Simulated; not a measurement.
# TlBiS$_{2}$: eigenvalues along the path

```
Tl Bi S
1.0
     1.96729    1.09132    7.25830
    -2.13680    1.13236    7.29934
    -0.04921   -2.44241    7.31437
Tl Bi S
1 1 2
Direct
  0.50000 0.50000 0.50000
  0.00000 0.00000 0.00000
  0.26240 0.26240 0.26240
  0.73760 0.73760 0.73760
```

Atom numbers follow the list: Tl1, Bi2, S3, S4.

The geometry is COD entry 2209681, unchecked; take it as a test cell. The listed cell was then made from it by scaling, straining or moving an atom.

Spin–orbit coupling is left out, though it moves levels of the heavy atoms by tenths of an eV or more.

These are results of DFT, PBEsol, all-electron LAPW, scalar-relativistic, not measurements.

Sampling and basis: a Γ-centred 8×8×8 k mesh, Fermi–Dirac smearing of 0.03 eV, basis error target 1 meV/atom, no spin polarisation.

Path points, in fractions of the reciprocal vectors: Γ (0.000, 0.000, 0.000), X (0.000, 0.000, -0.500), Y (0.500, 0.500, 0.500), Z (0.000, -0.500, 0.000), R (0.500, 0.000, 0.000), T (0.500, 0.000, 0.500), U (0.000, -0.500, -0.500). Levels in eV from the valence-band top; bands 36 to 58, counted from the lowest band of the run. The gap is 0.23 eV, direct at Γ (so small a gap may close at points that the mesh and path miss).

```
# k(1/Å) point b36 b37 b38 b39 b40 b41 b42 b43 b44 b45 b46 b47 b48 b49 b50 b51 b52 b53 b54 b55 b56 b57 b58
0.000 Γ -14.24 -12.34 -10.77 -10.75 -10.72 -10.67 -10.66 -9.11 -5.46 -2.46 -2.20 -2.16 -1.71 -1.64 0.00 0.23 1.70 2.01 5.41 6.10 6.49 6.64 6.84
0.179 - -14.14 -12.31 -10.76 -10.75 -10.72 -10.67 -10.66 -9.14 -5.62 -2.64 -2.49 -2.18 -1.81 -1.69 -0.43 0.78 2.10 2.36 4.78 5.39 5.97 6.32 6.99
0.357 - -13.88 -12.24 -10.76 -10.72 -10.69 -10.67 -10.65 -9.28 -5.83 -3.62 -2.89 -2.32 -1.78 -1.34 -1.02 1.58 2.44 2.62 4.08 4.82 5.44 5.81 7.31
0.536 - -13.45 -12.17 -10.77 -10.69 -10.67 -10.67 -10.63 -9.62 -5.78 -4.50 -3.23 -2.45 -1.90 -1.63 -1.18 1.83 2.18 3.07 4.13 4.75 5.09 5.56 7.68
0.714 - -12.94 -12.20 -10.78 -10.69 -10.67 -10.64 -10.60 -10.07 -5.68 -4.73 -3.46 -2.63 -2.02 -1.97 -1.89 2.10 2.44 3.32 4.01 4.74 4.97 5.47 7.24
0.893 X -12.47 -12.46 -10.78 -10.69 -10.67 -10.63 -10.55 -10.31 -5.75 -4.47 -3.53 -2.95 -2.18 -2.13 -2.04 2.26 2.62 3.38 4.06 4.62 4.90 5.43 7.07
1.102 - -12.93 -12.24 -10.78 -10.69 -10.67 -10.64 -10.55 -10.09 -5.64 -4.94 -3.47 -2.39 -2.33 -1.97 -1.41 1.62 2.52 3.29 3.98 4.82 5.04 5.52 7.14
1.311 - -13.44 -12.22 -10.77 -10.69 -10.67 -10.67 -10.57 -9.63 -5.93 -4.37 -3.25 -2.30 -1.94 -1.82 -1.01 1.82 2.27 3.07 4.02 4.56 4.97 5.75 7.05
1.520 - -13.85 -12.31 -10.76 -10.72 -10.69 -10.67 -10.65 -9.17 -5.98 -3.24 -2.90 -2.57 -1.73 -1.42 -1.22 1.84 2.72 2.90 3.87 4.22 5.09 6.28 6.91
1.729 - -14.09 -12.46 -10.76 -10.74 -10.72 -10.67 -10.67 -8.82 -5.96 -2.74 -2.52 -2.19 -1.73 -1.32 -0.60 1.21 1.88 2.48 4.21 4.82 5.32 6.91 7.15
1.938 Y -14.17 -12.54 -10.77 -10.75 -10.72 -10.66 -10.66 -8.67 -6.05 -2.31 -2.12 -1.81 -1.76 -1.74 -0.69 1.13 1.94 2.37 3.74 5.16 5.42 7.15 7.28
2.024 - -14.18 -12.52 -10.77 -10.75 -10.72 -10.66 -10.66 -8.72 -5.99 -2.32 -2.12 -1.83 -1.78 -1.74 -0.63 1.05 1.91 2.32 3.87 5.23 5.50 7.10 7.32
2.110 - -14.20 -12.47 -10.77 -10.75 -10.72 -10.66 -10.66 -8.83 -5.84 -2.35 -2.14 -1.94 -1.76 -1.71 -0.50 0.86 1.85 2.23 4.21 5.42 5.72 7.06 7.21
2.196 - -14.22 -12.41 -10.77 -10.75 -10.72 -10.67 -10.66 -8.97 -5.66 -2.39 -2.15 -2.08 -1.74 -1.68 -0.33 0.62 1.78 2.12 4.68 5.70 6.02 6.99 7.06
2.282 - -14.23 -12.36 -10.77 -10.75 -10.72 -10.67 -10.66 -9.07 -5.52 -2.44 -2.17 -2.16 -1.72 -1.65 -0.14 0.38 1.72 2.04 5.16 5.97 6.32 6.81 6.92
2.369 Γ -14.24 -12.34 -10.77 -10.75 -10.72 -10.67 -10.66 -9.11 -5.46 -2.46 -2.20 -2.16 -1.71 -1.64 0.00 0.23 1.70 2.01 5.41 6.10 6.49 6.64 6.84
2.546 - -14.15 -12.31 -10.76 -10.74 -10.72 -10.67 -10.66 -9.14 -5.62 -2.67 -2.45 -2.20 -1.83 -1.66 -0.42 0.81 2.09 2.35 4.74 5.38 6.02 6.32 6.98
2.723 - -13.88 -12.24 -10.77 -10.71 -10.69 -10.67 -10.65 -9.29 -5.85 -3.66 -2.81 -2.36 -1.73 -1.32 -1.00 1.63 2.42 2.63 4.03 4.83 5.52 5.81 7.33
2.901 - -13.46 -12.18 -10.78 -10.69 -10.67 -10.67 -10.63 -9.65 -5.81 -4.52 -3.14 -2.48 -1.85 -1.59 -1.17 1.85 2.24 3.10 4.13 4.76 5.18 5.53 7.61
3.078 - -12.96 -12.21 -10.78 -10.69 -10.67 -10.64 -10.60 -10.10 -5.74 -4.72 -3.37 -2.65 -1.98 -1.91 -1.87 2.15 2.50 3.37 4.04 4.79 5.03 5.42 7.24
3.256 Z -12.49 -12.48 -10.79 -10.69 -10.67 -10.63 -10.55 -10.34 -5.81 -4.45 -3.44 -2.95 -2.19 -2.10 -1.97 2.32 2.69 3.45 4.08 4.66 4.98 5.38 7.09
3.443 - -12.63 -12.30 -10.77 -10.75 -10.67 -10.64 -10.55 -10.31 -5.71 -4.60 -3.88 -3.00 -2.53 -1.62 -1.19 2.09 2.35 3.20 4.10 4.54 4.95 5.83 7.89
3.630 - -12.70 -12.15 -10.83 -10.74 -10.68 -10.63 -10.54 -10.29 -5.48 -4.74 -4.44 -3.57 -1.90 -1.08 -0.62 1.53 2.06 2.64 4.03 4.59 5.24 6.68 7.54
3.817 - -12.67 -12.10 -10.85 -10.74 -10.68 -10.63 -10.54 -10.35 -5.46 -4.76 -4.41 -3.62 -1.81 -1.14 -0.72 1.46 2.12 2.65 4.01 4.60 5.30 6.44 7.78
4.004 - -12.57 -12.15 -10.78 -10.77 -10.66 -10.63 -10.56 -10.46 -5.71 -4.53 -3.92 -3.11 -2.43 -1.72 -1.33 1.98 2.43 3.17 4.20 4.46 4.99 5.70 7.61
4.191 R -12.48 -12.23 -10.78 -10.70 -10.66 -10.63 -10.57 -10.55 -5.83 -4.31 -3.55 -2.91 -2.37 -2.15 -2.05 2.27 2.74 3.25 4.42 4.66 4.73 5.30 6.87
4.372 - -12.87 -12.11 -10.78 -10.69 -10.67 -10.64 -10.62 -10.22 -5.72 -4.71 -3.46 -2.68 -2.13 -2.00 -1.75 2.14 2.56 3.18 4.11 4.72 4.93 5.42 7.02
4.554 - -13.41 -12.14 -10.77 -10.69 -10.67 -10.67 -10.63 -9.70 -5.81 -4.57 -3.19 -2.50 -1.89 -1.78 -0.92 1.89 2.29 2.92 4.11 4.88 4.95 5.44 7.44
4.735 - -13.86 -12.24 -10.76 -10.72 -10.69 -10.67 -10.64 -9.30 -5.90 -3.64 -2.81 -2.32 -1.76 -1.40 -1.03 1.59 2.44 2.79 4.31 4.70 5.19 5.74 7.33
4.917 - -14.14 -12.31 -10.75 -10.75 -10.72 -10.67 -10.66 -9.14 -5.66 -2.56 -2.39 -2.21 -1.90 -1.69 -0.50 0.77 1.93 2.67 5.05 5.29 5.68 6.36 7.00
5.098 Γ -14.24 -12.34 -10.77 -10.75 -10.72 -10.67 -10.66 -9.11 -5.46 -2.46 -2.20 -2.16 -1.71 -1.64 0.00 0.23 1.70 2.01 5.41 6.10 6.49 6.64 6.84
5.283 - -14.14 -12.32 -10.76 -10.74 -10.72 -10.67 -10.66 -9.13 -5.66 -2.50 -2.42 -2.21 -1.93 -1.69 -0.52 0.89 2.11 2.41 4.89 5.13 5.89 6.61 6.88
5.468 - -13.87 -12.28 -10.77 -10.71 -10.69 -10.67 -10.63 -9.26 -5.98 -3.39 -2.80 -2.23 -1.74 -1.65 -1.22 1.87 2.71 3.02 3.85 4.26 5.18 6.19 6.94
5.653 - -13.44 -12.24 -10.78 -10.69 -10.67 -10.67 -10.59 -9.62 -5.99 -4.24 -3.21 -2.60 -1.81 -1.70 -0.97 1.85 2.38 2.93 4.15 4.34 5.19 5.62 7.11
5.838 - -12.93 -12.25 -10.81 -10.69 -10.67 -10.64 -10.64 -10.01 -5.67 -4.85 -3.53 -3.20 -1.78 -1.65 -0.52 0.95 1.96 2.63 4.30 5.04 5.44 5.81 7.84
6.022 T -12.56 -12.37 -10.89 -10.73 -10.69 -10.65 -10.63 -10.12 -5.30 -5.21 -3.72 -3.44 -1.74 -1.63 -0.17 0.41 1.78 2.48 4.25 5.11 5.75 6.12 8.56
6.231 - -12.62 -12.30 -10.83 -10.73 -10.66 -10.64 -10.63 -10.19 -5.41 -5.17 -3.94 -2.95 -2.14 -1.70 -0.41 0.86 2.20 2.76 4.31 4.61 5.34 6.23 8.14
6.440 - -12.69 -12.16 -10.83 -10.74 -10.68 -10.63 -10.55 -10.28 -5.44 -4.85 -4.42 -3.50 -1.73 -1.26 -0.57 1.34 2.23 2.58 3.97 4.64 5.26 6.71 7.45
6.649 - -12.67 -12.11 -10.84 -10.74 -10.68 -10.63 -10.52 -10.37 -5.44 -4.88 -4.37 -3.54 -1.72 -1.35 -0.59 1.37 2.25 2.59 3.91 4.63 5.38 6.44 7.69
6.858 - -12.52 -12.21 -10.84 -10.73 -10.66 -10.63 -10.60 -10.36 -5.40 -5.20 -3.88 -3.11 -2.19 -1.69 -0.44 0.89 2.14 2.73 4.22 4.57 5.60 5.94 8.12
7.067 U -12.36 -12.34 -10.91 -10.73 -10.69 -10.63 -10.63 -10.27 -5.33 -5.20 -3.70 -3.59 -1.71 -1.68 -0.20 0.40 1.88 2.29 4.12 5.19 5.74 6.01 8.55
```

Cost: the run behind this (4 atoms in its input) needed 5.9 min of wall time on one thread of Intel Xeon Platinum 8259CL (Skylake/Cascade Lake), with a peak memory of 2 GiB. Launch command: `dft run input.yaml --threads 1 --pin off --max-ram 4096MiB --backend cpu --events-out ev --progress --plain --runs-dir out`. The host was shared, and the program was a development build.
